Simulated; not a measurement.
HfS2 under changes of volume

One of the cells (23.157 Å³/atom); the others are scaled copies at fixed shape and fractional positions:

```
Hf S
1.0
     3.63966    0.00000    0.00000
    -1.81983    3.15204    0.00000
     0.00000    0.00000    6.05556
Hf S
1 2
Cartesian
  0.0000 0.0000 0.0000
  0.0000 2.1014 1.4294
  1.8198 1.0507 4.6262
```

The cell is a database's computed one.

| Quantity | Value |
| --- | --- |
| Program | unnamed code |
| Functional | LDA |
| Potentials or basis | all-electron LAPW, scalar-relativistic |
| Cutoff | 234 eV (chosen from the basis error) |
| Basis error allowed | 0.002 eV/atom |
| k mesh | 8 × 8 × 5 |
| Occupations | fermi-dirac, width 0.05 eV |
| Spin | no spin polarisation |

```tsv
volume (Å³/atom)	energy over the lowest point (meV/atom)	pressure (GPa)	gap on the mesh (eV)	largest force (eV/Å)
21.768	3.10	2.2	0.97	0.588
22.231	0.00	0.0	1.00	0.303
22.694	3.02	-2.0	1.02	0.039
23.157	11.64	-3.9	1.04	0.206
23.620	25.28	-5.5	1.06	0.434
24.084	?	?	?	?
24.547	65.65	-8.3	1.10	0.844
```

What does the run at 24.084 Å³/atom give?

Energy over the lowest point 43.43 meV/atom; pressure -7.0 GPa; gap on the mesh 1.08 eV; largest force 0.646 eV/Å.

Worked out: A Birch-Murnaghan fit of order 3 (a polynomial in V^(-2/3)) to the other rows has its minimum at 22.23 Å³/atom with B0 = V·E''(V) = 103 GPa and B' = 4.1 at fixed shape and positions, which overstates the stiffness. It gives 43.45 meV/atom at 24.084 Å³/atom, against the run's 43.43, and -dE/dV = -7.0 GPa, against -7.0. A straight line through the other rows of the gap, of slope 1.06 eV per unit of ln V, gives 1.08 eV, against the run's 1.08.

Energies are extrapolated to zero smearing.

Caveats: spin-orbit coupling is left out, which moves the levels of the heavy elements; an odd mesh through Γ misses points on the zone boundary, where band edges often lie.

Timing: 7 timed runs behind this (LDA single point; inputs of 3 atoms) took 3.5 to 3.9 s of wall time each (median 3.7 s), on 2 threads of AMD EPYC 9R45 (Zen 5). Launch command: `dft run input.yaml --threads 2 --pin off --max-ram 6144MiB --backend cpu --events-out ev --progress --plain --runs-dir out`. The hosts were shared, and the program was a development build.
